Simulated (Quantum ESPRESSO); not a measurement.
A calculation with Quantum ESPRESSO 7.5 of ErBi (ASE script, structure from a CIF):

Contents of run.py:

```python
import numpy as np
from ase.calculators.espresso import Espresso, EspressoProfile
import spglib
from ase import Atoms
from ase.io import read

atoms = read('ErBi.cif')
cell, pos, num = spglib.standardize_cell((atoms.cell[:], atoms.get_scaled_positions(), atoms.numbers), to_primitive=True, symprec=1e-4)
atoms = Atoms(numbers=num, cell=cell, scaled_positions=pos, pbc=True)
start = {'Bi': 0.0, 'Er': 3.0}
atoms.set_initial_magnetic_moments([start[e] for e in atoms.get_chemical_symbols()])

input_data = {
    'control': {'calculation': 'scf', 'prefix': 'pwscf', 'outdir': './tmp', 'tprnfor': True, 'tstress': True, 'disk_io': 'nowf'},
    'system': {'ecutwfc': 55.0, 'ecutrho': 440.0, 'nbnd': 30, 'input_dft': 'pbesol', 'occupations': 'smearing', 'smearing': 'fd', 'degauss': 0.00367493, 'nspin': 2},
    'electrons': {'conv_thr': 4e-10, 'electron_maxstep': 120, 'mixing_beta': 0.3},
}
pseudopotentials = {'Bi': 'Bi_pbe_v1.uspp.F.UPF', 'Er': 'Er.paw.z_22.atompaw.wentzcovitch.v1.2.upf'}
profile = EspressoProfile(command='mpirun -n 2 pw.x -nk 2', pseudo_dir='pseudo')
dft = Espresso(profile=profile, input_data=input_data, pseudopotentials=pseudopotentials, kpts=(8, 8, 8), koffset=(0, 0, 0))
atoms.calc = dft

print(f'energy {atoms.get_potential_energy():.8f} eV')
print('forces (eV/A)')
print(np.round(atoms.get_forces(), 6))
print('stress (eV/A^3, Voigt)')
print(np.round(atoms.get_stress(), 8))
print(f'Fermi level {dft.get_fermi_level():.4f} eV')
```

ErBi.cif

```cif
data_ErBi
_cell_length_a 6.18600000
_cell_length_b 6.18600000
_cell_length_c 6.18600000
_cell_angle_alpha 90.00000000
_cell_angle_beta 90.00000000
_cell_angle_gamma 90.00000000
_space_group_name_H-M_alt 'Fm-3m'
_space_group_name_Hall '-F 4 2 3'
_space_group_IT_number 225
loop_
_space_group_symop_operation_xyz
'x,y,z'
'-x,-y,-z'
'-y,x,z'
'y,-x,-z'
'-x,-y,z'
'x,y,-z'
'y,-x,z'
'-y,x,-z'
'x,-y,-z'
'-x,y,z'
'-y,-x,-z'
'y,x,z'
'-x,y,-z'
'x,-y,z'
'y,x,-z'
'-y,-x,z'
'z,x,y'
'-z,-x,-y'
'z,-y,x'
'-z,y,-x'
'z,-x,-y'
'-z,x,y'
'z,y,-x'
'-z,-y,x'
'-z,x,-y'
'z,-x,y'
'-z,-y,-x'
'z,y,x'
'-z,-x,y'
'z,x,-y'
'-z,y,x'
'z,-y,-x'
'y,z,x'
'-y,-z,-x'
'x,z,-y'
'-x,-z,y'
'-y,z,-x'
'y,-z,x'
'-x,z,y'
'x,-z,-y'
'-y,-z,x'
'y,z,-x'
'-x,-z,-y'
'x,z,y'
'y,-z,-x'
'-y,z,x'
'x,-z,y'
'-x,z,-y'
'x,y+1/2,z+1/2'
'-x,-y+1/2,-z+1/2'
'-y,x+1/2,z+1/2'
'y,-x+1/2,-z+1/2'
'-x,-y+1/2,z+1/2'
'x,y+1/2,-z+1/2'
'y,-x+1/2,z+1/2'
'-y,x+1/2,-z+1/2'
'x,-y+1/2,-z+1/2'
'-x,y+1/2,z+1/2'
'-y,-x+1/2,-z+1/2'
[... 41 lines left out ...]
'-x+1/2,-y,z+1/2'
'x+1/2,y,-z+1/2'
'y+1/2,-x,z+1/2'
'-y+1/2,x,-z+1/2'
'x+1/2,-y,-z+1/2'
'-x+1/2,y,z+1/2'
'-y+1/2,-x,-z+1/2'
'y+1/2,x,z+1/2'
'-x+1/2,y,-z+1/2'
'x+1/2,-y,z+1/2'
'y+1/2,x,-z+1/2'
'-y+1/2,-x,z+1/2'
'z+1/2,x,y+1/2'
'-z+1/2,-x,-y+1/2'
'z+1/2,-y,x+1/2'
'-z+1/2,y,-x+1/2'
'z+1/2,-x,-y+1/2'
'-z+1/2,x,y+1/2'
'z+1/2,y,-x+1/2'
'-z+1/2,-y,x+1/2'
'-z+1/2,x,-y+1/2'
'z+1/2,-x,y+1/2'
'-z+1/2,-y,-x+1/2'
'z+1/2,y,x+1/2'
'-z+1/2,-x,y+1/2'
'z+1/2,x,-y+1/2'
'-z+1/2,y,x+1/2'
'z+1/2,-y,-x+1/2'
'y+1/2,z,x+1/2'
'-y+1/2,-z,-x+1/2'
'x+1/2,z,-y+1/2'
'-x+1/2,-z,y+1/2'
'-y+1/2,z,-x+1/2'
'y+1/2,-z,x+1/2'
'-x+1/2,z,y+1/2'
'x+1/2,-z,-y+1/2'
'-y+1/2,-z,x+1/2'
'y+1/2,z,-x+1/2'
'-x+1/2,-z,-y+1/2'
'x+1/2,z,y+1/2'
'y+1/2,-z,-x+1/2'
'-y+1/2,z,x+1/2'
'x+1/2,-z,y+1/2'
'-x+1/2,z,-y+1/2'
'x+1/2,y+1/2,z'
'-x+1/2,-y+1/2,-z'
'-y+1/2,x+1/2,z'
'y+1/2,-x+1/2,-z'
'-x+1/2,-y+1/2,z'
'x+1/2,y+1/2,-z'
'y+1/2,-x+1/2,z'
'-y+1/2,x+1/2,-z'
'x+1/2,-y+1/2,-z'
'-x+1/2,y+1/2,z'
'-y+1/2,-x+1/2,-z'
'y+1/2,x+1/2,z'
'-x+1/2,y+1/2,-z'
'x+1/2,-y+1/2,z'
'y+1/2,x+1/2,-z'
'-y+1/2,-x+1/2,z'
'z+1/2,x+1/2,y'
'-z+1/2,-x+1/2,-y'
'z+1/2,-y+1/2,x'
'-z+1/2,y+1/2,-x'
'z+1/2,-x+1/2,-y'
'-z+1/2,x+1/2,y'
'z+1/2,y+1/2,-x'
'-z+1/2,-y+1/2,x'
'-z+1/2,x+1/2,-y'
'z+1/2,-x+1/2,y'
'-z+1/2,-y+1/2,-x'
'z+1/2,y+1/2,x'
'-z+1/2,-x+1/2,y'
'z+1/2,x+1/2,-y'
'-z+1/2,y+1/2,x'
'z+1/2,-y+1/2,-x'
'y+1/2,z+1/2,x'
'-y+1/2,-z+1/2,-x'
'x+1/2,z+1/2,-y'
'-x+1/2,-z+1/2,y'
'-y+1/2,z+1/2,-x'
'y+1/2,-z+1/2,x'
'-x+1/2,z+1/2,y'
'x+1/2,-z+1/2,-y'
'-y+1/2,-z+1/2,x'
'y+1/2,z+1/2,-x'
'-x+1/2,-z+1/2,-y'
'x+1/2,z+1/2,y'
'y+1/2,-z+1/2,-x'
'-y+1/2,z+1/2,x'
'x+1/2,-z+1/2,y'
'-x+1/2,z+1/2,-y'
loop_
_atom_site_label
_atom_site_type_symbol
_atom_site_symmetry_multiplicity
_atom_site_Wyckoff_symbol
_atom_site_fract_x
_atom_site_fract_y
_atom_site_fract_z
_atom_site_occupancy
Bi1 Bi 4 a 0.0000000000 0.0000000000 0.0000000000 1
Er1 Er 4 b 0.5000000000 0.0000000000 0.0000000000 1
```

Potentials or basis: SSSP 1.3 efficiency PBE.

The run is started by

```sh
$ OMP_NUM_THREADS=1 python run.py
```

Q: Write the same calculation in another form: native input, structure typed inline.

A: As run:

pw.in

```
&CONTROL
  calculation = 'scf'
  prefix = 'pwscf'
  outdir = './tmp'
  pseudo_dir = './pseudo'
  tprnfor = .true.
  tstress = .true.
  disk_io = 'low'
/
&SYSTEM
  ibrav = 0
  nat = 2
  ntyp = 2
  ecutwfc = 55
  ecutrho = 440
  nbnd = 30
  input_dft = 'pbesol'
  occupations = 'smearing'
  smearing = 'fd'
  degauss = 0.00367493
  nspin = 2
  starting_magnetization(1) = 0
  starting_magnetization(2) = 0.1364
/
&ELECTRONS
  conv_thr = 4d-10
  electron_maxstep = 120
  mixing_beta = 0.3
/
ATOMIC_SPECIES
Bi   208.9804 Bi_pbe_v1.uspp.F.UPF
Er   167.2590 Er.paw.z_22.atompaw.wentzcovitch.v1.2.upf
CELL_PARAMETERS angstrom
   0.0000000000    3.0930000000    3.0930000000
   3.0930000000    0.0000000000    3.0930000000
   3.0930000000    3.0930000000    0.0000000000
ATOMIC_POSITIONS crystal
Bi     0.0000000000    0.0000000000    0.0000000000
Er     0.5000000000    0.5000000000    0.5000000000
K_POINTS automatic
8 8 8 0 0 0
```

pp_density.in

```
&INPUTPP
  prefix = 'pwscf'
  outdir = './tmp'
  filplot = 'density.dat'
  plot_num = 0
/
&PLOT
  nfile = 1
  filepp(1) = 'density.dat'
  iflag = 3
  output_format = 6
  fileout = 'density.cube'
/
```

Contents of pp_potential.in:

```
&INPUTPP
  prefix = 'pwscf'
  outdir = './tmp'
  filplot = 'potential.dat'
  plot_num = 11
/
&PLOT
  nfile = 1
  filepp(1) = 'potential.dat'
  iflag = 3
  output_format = 6
  fileout = 'potential.cube'
/
```

pp_spin.in

```
&INPUTPP
  prefix = 'pwscf'
  outdir = './tmp'
  filplot = 'spin.dat'
  plot_num = 6
/
&PLOT
  nfile = 1
  filepp(1) = 'spin.dat'
  iflag = 3
  output_format = 6
  fileout = 'spin.cube'
/
```

Potentials or basis: SSSP 1.3 efficiency PBE.

The run is started by

```sh
$ OMP_NUM_THREADS=1 mpirun -n 2 pw.x -nk 2 -in pw.in > pw.out
$ OMP_NUM_THREADS=1 mpirun -n 1 pp.x -in pp_density.in > pp_density.out
$ OMP_NUM_THREADS=1 mpirun -n 1 pp.x -in pp_potential.in > pp_potential.out
$ OMP_NUM_THREADS=1 mpirun -n 1 pp.x -in pp_spin.in > pp_spin.out
```

Both were run:

|  | ASE script, structure from a CIF | native input, structure typed inline |
| --- | --- | --- |
| Pressure | 1.6 GPa | 1.7 GPa |
| Band gap on the k mesh | none (metal or under the smearing width) | none (metal or under the smearing width) |
| Net moment | 2.64 μB per cell | 2.65 μB per cell |
| Absolute moment | 2.64 μB per cell | 2.65 μB per cell |
| Site moments | Bi +0.03; Er +2.55 μB | Bi +0.02; Er +2.59 μB |
| Valence electrons inside the program's atomic spheres | Bi 13.12; Er 19.99 | Bi 13.12; Er 19.98 |

The two forms don't agree: their energies differ by 104 meV/atom, so a default or the state reached differs between them.

Caveat: the potentials were made for another functional, which shifts forces and pressure; the magnetic or orbital state may not be the lowest; spin-orbit coupling is left out, which moves the levels of the heavy elements; without U or exact exchange the f levels are misplaced, which can close gaps and shift moments and volumes.

Timing: two timed runs behind this (PBEsol single point; inputs of 2 atoms) needed 6.4 min of wall time each, on 2 MPI ranks of Arm Neoverse V2. The hosts were shared with other jobs.
